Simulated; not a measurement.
CsAu:

```xyz
2
Lattice="4.2580 0.0000 0.0000 0.0000 4.2580 0.0000 0.0000 0.0000 4.2580" Properties=species:S:1:pos:R:3 pbc="T T T"
Au    0.0000    0.0000    0.0000
Cs    2.1290    2.1290    2.1290
```

- Program: an electronic-structure code
- Task: single point
- Functional: PBE
- Potentials or basis: built-in PAW
- Cutoff: 420 eV (not typed: the program's choice for these potentials)
- k mesh: 6 × 6 × 6
- Occupations: fermi-dirac, width 0.05 eV
- Spin: no spin polarisation

On this cell: pressure 1.0 GPa; largest force zero by symmetry; band gap on the k mesh 0.97 eV, indirect (least direct gap 1.57 eV).

The same run follows on a disturbed copy (atoms moved at random, drawn with an rms of 0.05 Å):

```
Au Cs
1.0
     4.25800    0.00000    0.00000
     0.00000    4.25800    0.00000
     0.00000    0.00000    4.25800
Au Cs
1 1
Cartesian
  -0.0401 -0.0212 0.0146
  2.1362 2.1537 2.0852
```

Task: What changes?

Result: The energy moves by +1.8 meV/atom; pressure 1.0 GPa; largest force 0.083 eV/Å; band gap on the k mesh 0.99 eV, indirect (least direct gap 1.59 eV).

Forces in eV/Å, atoms in the order of the input:
```
Au   0.045  0.043 -0.055
Cs  -0.045 -0.043  0.055
```

Caveats: spin-orbit coupling is left out, which moves the levels of the heavy elements.

A k mesh can miss the band edges.

Of two timed runs behind this (PBE single point; inputs of 2 atoms), the shorter took 1.3 s of wall time and the longer 7.6 s, on 2 threads of Arm Neoverse V1. Launch command: `dft run input.yaml --threads 2 --pin off --max-ram 5120MiB --backend cpu --events-out ev --progress --plain --runs-dir out`. The hosts were shared, so the times are rough. The program was a development build.
